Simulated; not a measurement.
Input and command of a calculation (plane waves; scalar-relativistic PAW potentials unless the input names others):

```yaml
crystal:
  lattice:
    - [-3.0733627987, 0.0, 0.0]
    - [0.0, -3.0733627987, 0.0]
    - [-0.3073362799, 0.0, 14.2516646833]
  atoms:
    - { symbol: Al, position: [0.475, 0.5, 0.25] }
    - { symbol: Al, position: [0.925, 1.0, 0.75] }
    - { symbol: Al, position: [0.4943743219, 0.5, 0.0562567814] }
    - { symbol: Al, position: [0.9443743219, 1.0, 0.5562567814] }
    - { symbol: Al, position: [0.4556256781, 0.5, 0.4437432186] }
    - { symbol: Al, position: [0.9056256781, 1.0, 0.9437432186] }
    - { symbol: Ru, position: [-0.0355658413, 0.0, 0.3556584131] }
    - { symbol: Ru, position: [0.4144341587, 0.5, 0.8556584131] }
    - { symbol: Ru, position: [-0.0144341587, 0.0, 0.1443415869] }
    - { symbol: Ru, position: [0.4355658413, 0.5, 0.6443415869] }
basis:
  ecutwfc: 420
kpoints:
  mp_grid: { grid: [10, 10, 3] }
hamiltonian:
  xc: pbesol
  hubbard: { sites: [{ species: Ru, l: d, u_eff: 3.0 }], double_counting: fll }
scf:
  occupations: { method: gaussian, width: 0.15 }
output:
  forces: true
  eigenvalues: true
  stress: true
```

```bash
dft run input.yaml --threads 2 --pin off --max-ram 5120MiB --backend cpu --events-out ev --progress --plain --runs-dir out
```

Abridged log:
```
Basis set: ecut = 420 eV, 2637 PW (Γ), exchange–correlation on 48×48×192 points (8 copies of the dense FFT grid, shifted against one another)
Bands: 51, of which v1, the nominal top of the filled ones, is band 41 counted from 1 (40 counted from 0)
Symmetry: 4 space group operations
k-points: 96 of 300
SCF iter   1: F=—  HF=-26412.728125 eV  |F-HF|=—  |Δ(HF+E_count)|=         —  Δρ=1.04e-1  dr2=1.89e1  ethr=3.10e-3  ⟨swp⟩=7.5  Hψ=19238  notcnv=0  defer=4
SCF iter   2: F=—  HF=-26409.593894 eV  |F-HF|=—  |Δ(HF+E_count)|=    3.13e0  Δρ=3.07e-2  dr2=1.05e0  ethr=3.10e-3  ⟨swp⟩=2.6  Hψ=10054  notcnv=0  defer=403
SCF iter   3: F=—  HF=-26409.707552 eV  |F-HF|=—  |Δ(HF+E_count)|=   1.14e-1  Δρ=1.90e-2  dr2=4.78e-1  ethr=1.29e-3  ⟨swp⟩=1.0  Hψ=5397  notcnv=0  defer=402
SCF iter   4: F=—  HF=-26409.631577 eV  |F-HF|=—  |Δ(HF+E_count)|=   7.60e-2  Δρ=3.74e-3  dr2=1.77e-2  ethr=5.83e-4  ⟨swp⟩=2.0  Hψ=7207  notcnv=0  defer=402
SCF iter   5: F=—  HF=-26409.627205 eV  |F-HF|=—  |Δ(HF+E_count)|=   4.37e-3  Δρ=7.54e-4  dr2=9.87e-4  ethr=2.16e-5  ⟨swp⟩=2.9  Hψ=8973  notcnv=0  defer=400
SCF iter   6: F=—  HF=-26409.627034 eV  |F-HF|=—  |Δ(HF+E_count)|=   1.71e-4  Δρ=2.52e-4  dr2=1.13e-4  ethr=1.20e-6  ⟨swp⟩=2.0  Hψ=6222  notcnv=0  defer=400
SCF iter   7: F=—  HF=-26409.627024 eV  |F-HF|=—  |Δ(HF+E_count)|=   1.03e-5  Δρ=1.67e-4  dr2=5.56e-5  ethr=1.38e-7  ⟨swp⟩=2.1  Hψ=8074  notcnv=0  defer=400
SCF iter   8: F=—  HF=-26409.627019 eV  |F-HF|=—  |Δ(HF+E_count)|=   4.76e-6  Δρ=5.78e-5  dr2=6.60e-6  ethr=6.77e-8  ⟨swp⟩=1.6  Hψ=6026  notcnv=0  defer=400
SCF iter   9: F=—  HF=-26409.627018 eV  |F-HF|=—  |Δ(HF+E_count)|=   9.70e-7  Δρ=1.33e-5  dr2=3.19e-7  ethr=8.05e-9  ⟨swp⟩=2.4  Hψ=6736  notcnv=0  defer=400
SCF iter  10: F=-26409.627018 eV  HF=-26409.627018 eV  |F-HF|=1.14e-8  |Δ(HF+E_count)|=   5.29e-8  Δρ=2.66e-6  dr2=1.38e-8  ethr=1.22e-10  ⟨swp⟩=11.8  Hψ=21014  notcnv=0
SCF 1 converged in 10 iterations: F = -26409.627018 eV  dr2 = 1.38e-8
SCF converged after 10 iterations
Free energy (F): -26409.627018 eV
Harris-Foulkes:  -26409.627018 eV  (|F-HF|=1.14e-8)
Internal energy: -26409.590648 eV  (E = F + TS)
E sigma→0 (E₀):  -26409.608833 eV
Entropy (-TS):   -0.036370 eV (-3.637 meV/atom)
Fermi energy:    14.526990 eV
--- Forces (eV/Å), atoms counted from 1 ---
  atom   1  Al    -0.00438953     0.00000000     0.01209413
  atom   2  Al     0.00438953     0.00000000    -0.01209413
  atom   3  Al     0.97452685     0.00000000     0.60724653
  atom   4  Al     0.00578670     0.00000000     0.21765499
  atom   5  Al    -0.00578670     0.00000000    -0.21765499
  atom   6  Al    -0.97452685     0.00000000    -0.60724653
  atom   7  Ru    -0.03458502     0.00000000     0.13375261
  atom   8  Ru    -0.32025537     0.00000000     0.12763537
  atom   9  Ru     0.32025537     0.00000000    -0.12763537
  atom  10  Ru     0.03458502     0.00000000    -0.13375261
--- Stress (GPa, compression-positive) ---
       -2.431284       0.000000       3.165681
        0.000000      -1.508073       0.000000
        3.165681       0.000000      -0.392889
  P = ⅓ Tr σ = -1.4441 GPa (-14.441 kbar)
Occupation matrices written to <dir>
```

Apart from outputs and empty bands, the input differs from a reference run on usual settings in hamiltonian.hubbard: not typed → {"sites": [{"species": "Ru", "l": "d", "u_eff": 3.0}], "double_counting": "fll"}; kpoints.mp_grid.grid: [15, 15, 4] → [10, 10, 3]. The reference, at the same geometry (not necessarily relaxed), gave pressure 0.42 GPa, largest force 1.054 eV/Å, no gap on the mesh. This run converged in 10 SCF iterations (reference: 8) with an energy at zero smearing 1.0 eV/atom above the reference's (the Hamiltonian itself differs), pressure -1.44 GPa, largest force 1.148 eV/Å, no gap on the mesh. Its k mesh is looser than usual. The Hamiltonian differs as well, so the change in the result can't be put down to that alone.

The run took 32 s on 2 threads of Intel(R) Xeon(R) Platinum 8259CL CPU @ 2.50GHz (Skylake/Cascade Lake), with other jobs on the host, peak memory 1.2 GiB.